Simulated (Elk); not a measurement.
Compton profiles of ScAg (Pm-3m)

```
CELL_PARAMETERS angstrom
3.41200 0.00000 0.00000
0.00000 3.41200 0.00000
0.00000 0.00000 3.41200
ATOMIC_POSITIONS crystal
Sc 0.50000 0.50000 0.50000
Ag 0.00000 0.00000 0.00000
```

Unless marked otherwise, the numbers come from PBEsol, all-electron APW+lo in Elk 11.2.3 with local patches, scalar-relativistic. k mesh 8×8×8, Fermi-Dirac smearing of 0.027 eV, RKmax 7.5. Cell and positions are as listed in the database, not relaxed.

The momentum density of the 30 electrons in bands (cores left out) is summed up to 8 bohr⁻¹ and integrated over planes: J(p) = ∬ ρ(p) d²p⊥, in electrons a cell per bohr⁻¹, impulse approximation, no correlation correction.

Question: What are the directional profiles (Cartesian directions)?

Answer: 

```csv
p (bohr⁻¹),J[100],J[110],J[111]
0.00,10.238,10.662,10.750
0.25,10.050,10.144,10.134
0.50,9.205,8.829,8.837
0.75,7.112,7.262,7.246
1.00,5.885,6.018,5.992
1.25,4.798,4.801,4.859
1.50,3.813,3.751,3.786
1.75,2.781,2.812,2.741
2.00,2.073,2.096,2.077
2.25,1.557,1.549,1.557
2.50,1.138,1.098,1.145
2.75,0.767,0.791,0.783
3.00,0.559,0.572,0.553
3.25,0.432,0.418,0.419
3.50,0.327,0.316,0.322
3.75,0.235,0.242,0.245
4.00,0.189,0.193,0.189
```

Question: How many electrons have |p| along the first direction under 4 bohr⁻¹?

Answer: Twice the area under J[100] is 27.97 (the cutoff trims the planes, and the coarse grid in p adds an error of a per cent or so) of 30; the rest lies at higher momentum, in the tails that orthogonality to the cores and any tightly bound shells give, or beyond the cutoff.

Caveats: this read-out of Elk was held against a second program or published values on a few crystals only; momentum cutoff trims the tails of tight shells; anisotropy of a metal carries mesh noise.

The Elk run behind this (2 atoms in its input, one SCF iteration) took 52 s of wall time on one thread of AMD EPYC 9R14 (Zen 4). Launch command: `OMP_NUM_THREADS=1 elk`. The host was shared, so the time is rough.
